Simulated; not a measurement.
Relaxed bulk GaSb, space group F-43m (No. 216):

```yaml
crystal:
  lattice:
    - [0.00000, -3.05561, -3.05561]
    - [3.05561, 0.00000, -3.05561]
    - [3.05561, -3.05561, 0.00000]
  atoms:
    - { symbol: Ga, position: [0.00000, 0.00000, 0.00000] }
    - { symbol: Sb, position: [0.75000, 0.75000, 0.75000] }
```

The calculation used an electronic-structure code, DFT PBEsol, scalar-relativistic, plane waves, PAW. Cutoff 420 eV, k spacing 0.19 to 0.25 Å⁻¹, dipole correction; no spin polarisation.

Slabs with different planes and terminations (top/bottom plane) are cut from it in 1×1 cells and relaxed. Each holds whole formula units counted by Ga and an excess Δn of Sb (negative: a deficit); ΔE is its energy over those formula units in the bulk and the excess in the standard state of Sb. The formation energy of GaSb is -0.246 eV a formula unit (uncorrected), so Δμ(Sb) runs from -0.246 eV to 0 if no other compound intervenes.

```csv
slab,A (Å²),Δn(Sb),ΔE (eV)
"(100) Ga/Ga, Ga4Sb3",18.67,-1.00,3.248
"(100) Ga/Sb, Ga4Sb4",18.67,0,2.876
"(100) Sb/Sb, Ga4Sb5",18.67,+1.00,2.533
"(111) Ga/Sb, Ga4Sb4",16.17,0,1.828
```

**Question.** Work out each slab's surface energy at the Sb-rich and Sb-poor ends.

**Answer.** γ = [ΔE − Δn·Δμ(Sb)]/(2A) × 16.02 J/m² per eV/Å², the mean of both faces:

```
               slab Sb-rich (J/m²) Sb-poor (J/m²)
(100) Ga/Ga, Ga4Sb3            1.39            1.29
(100) Ga/Sb, Ga4Sb4            1.23            1.23
(100) Sb/Sb, Ga4Sb5            1.09            1.19
(111) Ga/Sb, Ga4Sb4            0.91            0.91
```

**Question.** Does the lowest surface change with the conditions?

**Answer.** No: among these slabs (111) Ga/Sb, Ga4Sb4 is lowest at both ends, and since each γ is a straight line in Δμ, throughout the range.

Only the planes named were cut, so another facet can lie lower still. Reconstructions in larger cells weren't sought.

Time and hardware: 13 of the runs behind this (inputs of 2 to 9 atoms) took 4.8 s to 6.7 min of wall time each (median 47 s), on 1 to 4 threads of various Arm Neoverse and Intel Xeon processors (where recorded). Among them: PBEsol cell relaxation (2 atoms), 30 s on one thread; PBEsol single point (6 runs, 2 to 9 atoms), 15 s to 2.4 min each on one thread; PBEsol relaxation (4 runs, 7 to 9 atoms), 2.6 to 6.7 min each on one thread. The times give a sense of scale, and aren't a controlled comparison. Some hosts were shared with other jobs. The program was a development build.
